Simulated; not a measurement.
Au: relaxation of cell and atoms with RPBE+D3(BJ)

The system is Au.

```
CELL_PARAMETERS angstrom
-1.65727 1.65727 1.65727
1.65727 -1.65727 1.65727
1.65727 1.65727 -1.65727
ATOMIC_POSITIONS crystal
Au 0.00000 0.00000 0.00000
```

This isn't the form of Au at room conditions, which is fcc.

```
Program             : unnamed code
Task                : relaxation of cell and atoms
Functional          : RPBE
Dispersion          : D3(BJ)
Potentials or basis : built-in PAW
Cutoff              : 420 eV (not typed: the program's choice for these potentials)
k mesh              : 11 × 11 × 11
Occupations         : fermi-dirac, width 0.05 eV
Spin                : no spin polarisation
```

```yaml
Relaxed_volume: 14.97 Å³/atom
Relaxed_cell: a = 2.689 Å, b = 2.689 Å, c = 2.689 Å, α = 109.47°, β = 109.47°, γ = 109.47°
Space_group_after_relaxing_to_0.05_Å: Im-3m (No. 229)
Energy_gained_by_relaxing: 424.8 meV/atom
Ionic_steps: 6
Pressure_after_relaxing: 0.0 GPa
Band_gap_on_the_k_mesh: none (metal or under the smearing width)
```

Step by step:
| step | energy change (eV) | largest force (eV/Å) | volume (Å³) |
| --- | --- | --- | --- |
| 1 | 0.0000 | 0.0000 | 18.21 |
| 2 | -0.3982 | 0.0000 | 15.67 |
| 3 | -0.4148 | 0.0000 | 14.55 |
| 4 | -0.4262 | 0.0000 | 14.97 |
| 5 | -0.4262 | 0.0000 | 14.97 |
| 6 | -0.4248 | 0.0000 | 14.97 |

Final structure:
```
CELL_PARAMETERS angstrom
-1.55256 1.55256 1.55256
1.55256 -1.55256 1.55256
1.55256 1.55256 -1.55256
ATOMIC_POSITIONS crystal
Au 0.00000 0.00000 0.00000
```

Levels at points of the mesh, in eV from the Fermi level:
```tsv
k point	band 8	band 9	band 10	band 11	band 12	band 13
(0.00, 0.00, 0.00)	-5.55	-3.18	-3.18	16.51	16.51	16.51
```

It took 3.5 s on 2 threads of Arm Neoverse V1, on a shared host, peak memory 0.27 GiB.

Caveat: the volume moved by over 15 %; the plane-wave basis is chosen anew once the cell has moved, so the energies of steps on either side of that aren't comparable; pairwise dispersion overbinds metals, which lowers pressure and volume; the PAW data sets come from PBE, with cores solved anew for the run's functional, which leaves a small shift of forces and pressure. Spin-orbit coupling is left out, which matters for the levels of Au.
